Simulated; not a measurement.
From three elastic constants to directional properties of MnV

Method: DFT PBEsol, scalar-relativistic, plane waves, PAW. Cutoff 420 eV, 14×14×14 k-points (Γ-centred), Fermi-Dirac smearing of 0.15 eV. No spin polarisation.

Equilibrium structure at this level:
```
Mn V
1.0
     2.83798    0.00000    0.00000
     0.00000    2.83798    0.00000
     0.00000    0.00000    2.83798
Mn V
1 1
Cartesian
  0.0000 0.0000 0.0000
  1.4190 1.4190 1.4190
```

In a metal, frequencies and elastic constants depend on the k mesh and the smearing, soft modes and shear constants most. Spin polarisation was left out, and a magnetic state may lie lower.

With ions relaxed, on the cubic axes: C11 = 512.3, C12 = 137.5, C44 = 93.5 GPa. The density is 7.692 g/cm³.

Question: Is the crystal stable against strain, and how anisotropic is it?

Answer: Born's conditions hold: C11 + 2C12 = 787.2, C11 − C12 = 374.8 and C44 = 93.5 GPa are all positive. B = (C11 + 2C12)/3 = 262.4 GPa. The two shear moduli are C44 and C′ = (C11 − C12)/2 = 187.4 GPa, so Zener's ratio is A = C44/C′ = 0.50: the shear C44 is the soft one, as in NaCl, KCl, the halide perovskites and the bcc metals V, Nb, Cr and Mo. The Cauchy pressure C12 − C44 is 44.0 GPa; it would vanish for pair forces between atoms on inversion centres at zero pressure, and a positive value is usual with metallic or many-body binding.

Question: Give the sound speeds along the three symmetry directions.

Answer: The Christoffel equation gives ρv² for each branch:
```csv
direction,branch,ρv²,GPa,v (m/s)
[100],L,C11,512.3,8161
[100],T (×2),C44,93.5,3486
[110],L,(C11 + C12 + 2C44)/2,418.3,7375
[110],"T, u ∥ [001]",C44,93.5,3486
[110],"T, u ∥ [1-10]",(C11 − C12)/2,187.4,4936
[111],L,(C11 + 2C12 + 4C44)/3,387.0,7093
[111],T (×2),(C11 − C12 + C44)/3,156.1,4505
```

Question: How does Young's modulus depend on direction?

Answer: Inverting gives S11 = 2.202, S12 = -0.466, S44 = 10.701 TPa⁻¹. Along a unit vector (l, m, n), 1/E = S11 − 2(S11 − S12 − S44/2)(l²m² + m²n² + n²l²), where the last bracket is 0, 1/4 and 1/3 for [100], [110] and [111]: E = 454, 282 and 251 GPa. With A < 1 the cube edge is stiffest. For a film on (001), the biaxial modulus is C11 + C12 − 2C12²/C11 = 576 GPa and the normal strain is −2C12/C11 = -0.54 times the in-plane one.

Wall-clock times: PBEsol phonon run, 38 s on one thread of Arm Neoverse V1; PBEsol elastic-constant run (2 atoms), 60 s on one thread of Arm Neoverse V2. Launch command: `dft run input.yaml --threads 1 --pin off --max-ram 3072MiB --backend cpu --events-out ev --progress --plain --runs-dir out`. This isn't a like-for-like benchmark. The hosts were shared, and the program was a development build.
